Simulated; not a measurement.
This guess for ZrGe is about to be relaxed.

```cif
data_structure
_symmetry_space_group_name_H-M 'R-3m:H'
_symmetry_Int_Tables_number 166
_cell_length_a 4.6340
_cell_length_b 4.6340
_cell_length_c 12.3621
_cell_angle_alpha 90.000
_cell_angle_beta 90.000
_cell_angle_gamma 120.000
_cell_volume 229.90
loop_
_atom_site_label
_atom_site_type_symbol
_atom_site_symmetry_multiplicity
_atom_site_Wyckoff_symbol
_atom_site_fract_x
_atom_site_fract_y
_atom_site_fract_z
_atom_site_occupancy
Zr1 Zr 3 a 0.00000 0.00000 0.00000 1
Zr2 Zr 3 b 0.33333 0.66667 0.16667 1
Ge1 Ge 6 c 0.66667 0.33333 0.04121 1
```

Level of theory: DFT PBE, scalar-relativistic, plane waves, PAW. Cutoff 420 eV, Gaussian smearing, Γ-centred meshes. Cell and atoms relax first on a coarse mesh and then on a finer one. In between, the cell is made exact in the group found at 0.06 Å. In metals the finer mesh still leaves noise of several meV/atom or more. The steps can't lower the symmetry of their start. No spin polarisation in the relaxation; trial moments died out in a coarse test.

A guess keeps its type if space group and coordination stay and the shape of the cell changes little (axis ratios within about 15 %, angles within 6°); the volume may change.

Question: Does this structure survive the relaxation?

Answer: It doesn't keep its type. The symmetry goes from R-3m (No. 166) to Fm-3m (No. 225), and the primitive cell from 4 to 2 atoms. The end has the rock salt type. The volume per atom grows by 7.3 %, from 19.2 to 20.6 Å³. The shortest distance goes from 2.57 Å (Zr–Ge) to 2.74 Å (Zr–Ge). Counting neighbours within 15 % of an atom's shortest distance, the start has Ge 7, Zr 2/6 and the end Ge 6, Zr 6. In detail, at the end Zr is surrounded by 6 Ge at 2.74 Å; Ge is surrounded by 6 Zr at 2.74 Å.

```cif
data_structure
_symmetry_space_group_name_H-M 'Fm-3m'
_symmetry_Int_Tables_number 225
_cell_length_a 5.4784
_cell_length_b 5.4784
_cell_length_c 5.4784
_cell_angle_alpha 90.000
_cell_angle_beta 90.000
_cell_angle_gamma 90.000
_cell_volume 164.42
loop_
_atom_site_label
_atom_site_type_symbol
_atom_site_symmetry_multiplicity
_atom_site_Wyckoff_symbol
_atom_site_fract_x
_atom_site_fract_y
_atom_site_fract_z
_atom_site_occupancy
Zr1 Zr 4 a 0.00000 0.00000 0.00000 1
Ge1 Ge 4 b 0.50000 0.00000 0.00000 1
```

The last run used an 18×18×18 mesh for its 2-atom cell and Gaussian smearing of 0.10 eV. Symmetry constrained the relaxation, so the result can be a saddle point. Another cell of ZrGe relaxed alike, in Pnma (a Materials Project cell), lies 62 meV/atom lower, so this cell isn't the stable form at this level.

In counts of neighbours, a slash parts the counts of unlike sites.

Wall times, where recorded: PBE single point (2 runs, 2 to 4 atoms), 4.8 to 6 s each; PBE cell relaxation (3 runs, 2 to 8 atoms), 1.7 to 12 min each. They ran on one thread of Intel Xeon at 2.7 GHz. Launch command: `dft run input.yaml --threads 1 --pin off --max-ram 2560MiB --backend cpu --events-out ev --progress --plain --runs-dir out`. Each time covers all that its run computed. The hosts were shared with other jobs. The program was a development build.
